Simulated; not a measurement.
Crystal: BaC2.

```xyz
3
Lattice="2.6188 1.5120 2.4860 -2.6188 1.5120 2.4860 0.0000 -3.0239 2.4860" Properties=species:S:1:pos:R:3 pbc="T T T"
Ba    0.0000    0.0000    0.0000
C     0.0000    0.0000    3.0955
C     0.0000    0.0000    4.3624
```

The cell comes from a database or a generator and needn't be the stable form of this composition.

Base run:

* Program: an electronic-structure code
* Functional: HSE06 form with a typed share of exact exchange
* Potentials or basis: built-in PAW
* Cutoff: 420 eV
* Density cutoff: 1680 eV
* k mesh: 4 × 4 × 4
* Occupations: fermi-dirac, width 0.05 eV
* Spin: no spin polarisation

Its results: band gap on the k mesh 2.43 eV, indirect (least direct gap 3.00 eV); largest force 0.870 eV/Å.

The run is repeated on the same cell with these changes: screening (1/å) from 0.3 to 0.6. What comes out?

Band gap on the k mesh 1.95 eV, indirect (least direct gap 2.58 eV); largest force 0.612 eV/Å.

Caveats: spin-orbit coupling is left out, which moves the levels of the heavy elements; the PAW data sets come from PBE, with cores solved anew for the run's functional, which leaves a small shift of forces and pressure.

A k mesh can miss the band edges.

Not every run made on this cell is shown here.

Time and hardware: of two timed runs behind this (inputs of 3 atoms), the shorter took 18 s of wall time and the longer 25 s, on 2 threads of Intel Xeon at 2.7 GHz. Launch command: `dft run input.yaml --threads 2 --pin off --max-ram 5632MiB --backend cpu --events-out ev --progress --plain --runs-dir out`. The hosts were shared, so the times are rough. The program was a development build.
